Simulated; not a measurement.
TaNi3:

```
Ta Ni
1.0
    -1.81350    1.81350    3.72750
     1.81350   -1.81350    3.72750
     1.81350    1.81350   -3.72750
Ta Ni
1 3
Cartesian
  0.0000 0.0000 0.0000
  0.0000 0.0000 3.7275
  1.8135 0.0000 1.8638
  0.0000 1.8135 1.8638
```

Base run:

```yaml
Program: an electronic-structure code
Functional: PBEsol
Potentials_or_basis: all-electron LAPW, scalar-relativistic
Cutoff: 293 eV (chosen from the basis error)
Basis_error_allowed: 0.002 eV/atom
k_mesh: 10 × 10 × 10
Occupations: fermi-dirac, width 0.05 eV
Spin: collinear spin, ferromagnetic start
Starting_moments: "[0.0, 1.0, 1.0, 1.0] μB"
```

Its results: pressure -6.7 GPa; net moment 0.00 μB per cell.

Problem. The run is repeated on the same cell with these changes: potentials or basis from all-electron LAPW, scalar-relativistic to all-electron LAPW, non-relativistic. What comes out?

Solution. Pressure 1.1 GPa; net moment 0.00 μB per cell.

Caveats: the starting moments weren't kept; relativity is left out, which matters for the heavier elements (some runs).

Run times: of two timed runs behind this (PBEsol band structure; inputs of 4 atoms), the shorter needed 3.3 min of wall time and the longer 4.1 min, on 4 threads of Intel Xeon at 2.5 GHz (Skylake/Cascade Lake). The hosts were shared with other jobs. The program was a development build.
